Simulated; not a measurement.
SrRh$_{2}$: do energies and stresses tell the same story?

All numbers below come from an electronic-structure code, DFT r2SCAN, scalar-relativistic, plane waves, PAW.

Plane waves to 500 eV, a k mesh through Γ of 8×8×8 on the computed 6-atom cell and Gaussian smearing (0.10 eV); no spin polarisation.

Relaxed cell: Fd-3m, a = 7.690 Å, b = 7.690 Å, c = 7.690 Å, α = 90.00°, β = 90.00°, γ = 90.00°, 6 atoms in the primitive cell. Whether it is the stable form of this composition wasn't checked.

Energies at zero smearing and pressures from the stress tensor, at volumes with shape and atoms relaxed:
```tsv
V (Å³/atom)	E − E(first) (meV/atom)	P (GPa)
17.813	0.00	8.48
18.381	-21.64	3.88
18.950	-28.27	0.00
19.518	-22.25	-3.27
20.087	-5.60	-6.02
```

Q: Check P = −dE/dV between neighbouring volumes, and get the bulk modulus from the pressures alone.

A: With 1 eV/Å³ = 160.2 GPa:
| middle V (Å³/atom) | −ΔE/ΔV (GPa) | mean P (GPa) |
| --- | --- | --- |
| 18.097 | 6.098 | 6.179 |
| 18.666 | 1.868 | 1.938 |
| 19.234 | -1.695 | -1.634 |
| 19.803 | -4.694 | -4.642 |

The two differ by 0.08 GPa at most. The mean of two end pressures misses the average over a step by about ΔV² P″/12, up to 0.07 GPa here; with that taken off 0.01 GPa remains. Around V = 18.950 Å³/atom, the two neighbours give B = −V ΔP/ΔV = 18.950 × 7.14 / 1.137 = 119.1 GPa, against B0 = 118.5 GPa from the Birch–Murnaghan fit of the energies.

Cost: 6 runs of about 2.7 core-minutes in all, on Intel Xeon 6975P-C (Granite Rapids) (shared hosts).